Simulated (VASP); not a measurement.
Runs of VASP 6.6.1 on FeI2. It takes space group P-3m1 (No. 164, trigonal). The conventional cell has a = 4.040 Å, b = 4.040 Å, c = 6.750 Å, α = 90.00°, β = 90.00°, γ = 120.00°. I (site symmetry 3m) has 3 Fe at 2.88 Å as nearest neighbours. Fe (site symmetry -3m) has 6 I at 2.88 Å as nearest neighbours. 

```csv
task,level,cell,cutoff (eV),smearing,gap on the mesh (eV),pressure (GPa),moment (μB),relaxed volume (Å³/atom),largest force (eV/Å)
relaxation of cell and atoms,BLYP+D4,relaxed,600,fermi-dirac 0.05 eV,none,0.0,4.00,30.54,0.01
relaxation of cell and atoms,BLYP+D3(BJ),relaxed,600,fermi-dirac 0.05 eV,none,0.0,4.00,(a),-
relaxation of cell and atoms,BLYP+D3,relaxed,600,fermi-dirac 0.05 eV,none,0.0,4.00,33.03,-
single point,PBE,as given,520,gaussian 0.028 eV,none,-1.2,4.00,-,0.59
single point,PBE,as given,520,gaussian 0.015 eV,none,-1.2,4.00,-,0.59
```

Alike in all rows: potentials or basis VASP PAW PBE potentials, release 64 (I, Fe); spin collinear, ferromagnetic start; k mesh 8 × 8 × 4.

Q: Fill in the values left out.

A: (a) 29.81.

Caveats: semilocal functionals often make such compounds metallic where correlation or magnetic order opens a gap, which also shifts bond lengths; the PAW data sets were made with another functional, which shifts forces and pressure a little (some runs); the cell's inner coordinates are idealised or old, which leaves forces on the atoms (some runs); this functional lacks dispersion, which binds the layers, so the pressure and a relaxed spacing across them are unreliable (some runs).

A k mesh can miss the band edges, and the runs leave out spin-orbit coupling on I.

A gap of «none» marks a metal or a gap under the smearing width.

Wall time of the runs with 3 atoms in the input: PBE single point (2 runs), 79 s to 1.7 min each; BLYP+D4 cell relaxation, 8.2 min; BLYP+D3 cell relaxation, 9.8 min; BLYP+D3(BJ) cell relaxation, 20 min. They ran on one MPI rank of AMD EPYC 9R45 (Zen 5) or Intel Xeon Platinum 8488C (Sapphire Rapids). Launch command: `mpirun -np 1 vasp_std > vasp.out`. The times give a sense of scale, and aren't a controlled comparison. The hosts were shared, so the times are rough.
